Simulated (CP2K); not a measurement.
Runs of CP2K 2026.2 on NbRh. Symmetry: Pmma, No. 51, orthorhombic system. Conventional cell: a = 4.510 Å, b = 2.813 Å, c = 4.808 Å, α = 90.00°, β = 90.00°, γ = 90.00°. Around Rh (site symmetry mm2) lie 8 Nb at 2.74 to 2.83 Å and 4 Rh at 2.80 to 2.81 Å. Nb (site symmetry mm2) has 8 Rh at 2.74 to 2.83 Å and 4 Nb at 2.81 to 2.85 Å as nearest neighbours. 

```csv
task,level,potentials or basis,cell,k mesh,smearing,EPS_DEFAULT,k points reduced by the point group,CUTOFF of the grids,points a segment of the path (NPOINTS),bands added on the path,gap on the mesh (eV),pressure (GPa),largest force (eV/Å)
band structure,r2SCAN,"POTENTIAL_UZH Rh GTH-SCAN-q17, Nb GTH-SCAN-q13; TZVP-MOLOPT-SCAN-GTH basis",as given,6 × 9 × 6,fermi-dirac 0.05 eV,1.0E-9,yes,675 Ry,8,2,none,(a),0.80
single point,PBEsol,"POTENTIAL_UZH Rh GTH-PBE-q17, Nb GTH-PBE-q13; TZVP-MOLOPT-PBE-GTH basis",as given,6 × 9 × 6,fermi-dirac 0.05 eV,1.0E-10,yes,450 Ry,-,-,none,4.1,0.65
relaxation of cell and atoms,PBEsol,"POTENTIAL_UZH Rh GTH-PBE-q17, Nb GTH-PBE-q13; TZVP-MOLOPT-PBE-GTH basis",relaxed to -1 GPa,5 × 7 × 4,fermi-dirac 0.01 eV,1.0E-10,-,450 Ry,-,-,none,-1.0,0.02
single point,PBEsol,"POTENTIAL_UZH Rh GTH-PBE-q17, Nb GTH-PBE-q13; TZVP-MOLOPT-PBE-GTH basis","atoms moved at random, drawn with an rms of 0.05 Å",6 × 9 × 6,fermi-dirac 0.05 eV,1.0E-10,yes,450 Ry,-,-,none,4.0,0.69
```

Alike in all rows: no spin polarisation.

**Question.** Estimate the missing entries.

**Answer.** (a) 12.4.

Caveats: the basis of atomic orbitals isn't converged, which shifts pressures, moduli and gaps; the potentials were made for another functional, which shifts forces and pressure (some runs).

A k mesh can miss the band edges, and the runs leave out spin-orbit coupling on Nb, Rh.

A gap of «none» marks a metal or a gap under the smearing width.

Wall-clock times with 4 atoms in the input: PBEsol single point (2 runs), 71 to 96 s each on 3 MPI ranks of Intel Xeon Platinum 8559C (Emerald Rapids); r2SCAN band structure, 3 min on 3 MPI ranks of Intel Xeon Platinum 8559C (Emerald Rapids); PBEsol cell relaxation, 15 min on 3 MPI ranks of Arm Neoverse N1. Launch command of the longest: `OMP_NUM_THREADS=1 mpirun -n 3 cp2k.psmp -i nbrh_vcrelax.inp -o nbrh_vcrelax.out`. The times give a sense of scale, and aren't a controlled comparison. The hosts were shared with other jobs, which can slow a run.
